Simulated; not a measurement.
## NbN: reading a single point

```xyz
4
Lattice="2.9878 0.0000 0.0000 -1.4939 2.5876 0.0000 0.0000 0.0000 5.5769" Properties=species:S:1:pos:R:3 pbc="T T T"
N     0.0000    0.0000    0.0000
N     0.0000    0.0000    2.7885
Nb   -0.0001    1.7251    1.3942
Nb    1.4938    0.8624    4.1827
```

Level: PBEsol, no spin polarisation; 420 eV; 13×13×6 Γ-centred mesh; fermi-dirac occupations (width 0.0221 eV); the program, fixed geometry.

Q: What is the formation energy?

A: -1.30 eV an atom against the elements' usual phases (free molecules for gases, crystals otherwise, with no correction for O₂ or N₂), so it is bound against them; other compounds may still compete. Relaxing would lower it.

Q: What happens at the Fermi level?

A: It is a metal, with about 0.89 states/eV a cell as the mean within 0.25 eV of the Fermi level, mostly Nb d (83 %) and N p (12 %).

Q: What does the stress say?

A: The pressure is -10.3 GPa (compression positive), so with the atoms held at these fractions the cell would first shrink.

Q: Describe some of the short contacts.

A: N–Nb at 2.22 Å: least valence density 0.55 e/Å³ and ELF 0.25 there. Both are smooth PAW fields, read partly inside the augmentation spheres.

Origin: a database entry at a rescaled volume. Caveats: atoms or cell far from equilibrium.

Cost: the run behind this (4 atoms in its input) took 26 s of wall time on one thread (processor not recorded). The program was a development build.
